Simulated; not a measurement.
**Sc2CCl2 under changes of volume**

One of the cells (20.690 Å³/atom); the others are scaled copies at fixed shape and fractional positions:

```
Sc Cl C
1.0
     3.44393    0.00000    0.00000
    -1.72196    2.98253    0.00000
     0.00000    0.00000   10.07122
Sc Cl C
2 2 1
Cartesian
  0.0000 1.9884 3.8055
  1.7220 0.9942 6.2657
  0.0000 1.9884 7.9311
  1.7220 0.9942 2.1401
  0.0000 0.0000 5.0356
```

The cell comes from a database or a generator and needn't be the stable form of this composition.

```yaml
Program: an electronic-structure code
Functional: PBE
Potentials_or_basis: built-in PAW
Cutoff: "420 eV (not typed: the program's choice for these potentials)"
k_mesh: 9 × 9 × 3
Occupations: fermi-dirac, width 0.05 eV
Spin: no spin polarisation
```

| volume (Å³/atom) | energy over the lowest point (meV/atom) | pressure (GPa) | gap on the mesh (eV) | largest force (eV/Å) |
| --- | --- | --- | --- | --- |
| 19.448 | 22.71 | 5.9 | 0.88 | 0.560 |
| 19.862 | ? | ? | ? | ? |
| 20.276 | 2.73 | 1.9 | 0.91 | 0.207 |
| 20.690 | 0.00 | 0.2 | 0.92 | 0.050 |
| 21.103 | 1.48 | -1.3 | 0.93 | 0.104 |
| 21.517 | 6.77 | -2.7 | 0.94 | 0.231 |
| 21.931 | 15.47 | -4.0 | 0.95 | 0.357 |

Question: What does the run at 19.862 Å³/atom give?

Answer: Energy over the lowest point 10.13 meV/atom; pressure 3.8 GPa; gap on the mesh 0.90 eV; largest force 0.377 eV/Å.

Worked out: A Birch-Murnaghan fit of order 3 (a polynomial in V^(-2/3)) to the other rows has its minimum at 20.74 Å³/atom with B0 = V·E''(V) = 81 GPa and B' = 4.2 at fixed shape and positions, which overstates the stiffness. It gives 10.12 meV/atom at 19.862 Å³/atom, against the run's 10.13, and -dE/dV = 3.8 GPa, against 3.8. A straight line through the other rows of the gap, of slope 0.572 eV per unit of ln V, gives 0.89 eV, against the run's 0.90.

Energies are extrapolated to zero smearing.

Caveats: odd divisions of the mesh miss points on the zone boundary, where band edges often lie, so the gap on the mesh can be too wide; this functional lacks dispersion, which binds the layers, so the pressure and a relaxed spacing across them are unreliable.

A mesh can miss the band edges.

Time and hardware: 7 timed runs behind this (PBE single point; inputs of 5 atoms) took 2 to 3.2 s of wall time each (median 2.4 s), on 2 threads of Arm Neoverse V2. Launch command: `dft run input.yaml --threads 2 --pin off --max-ram 5120MiB --backend cpu --events-out ev --progress --plain --runs-dir out`. The hosts were shared, and the program was a development build.
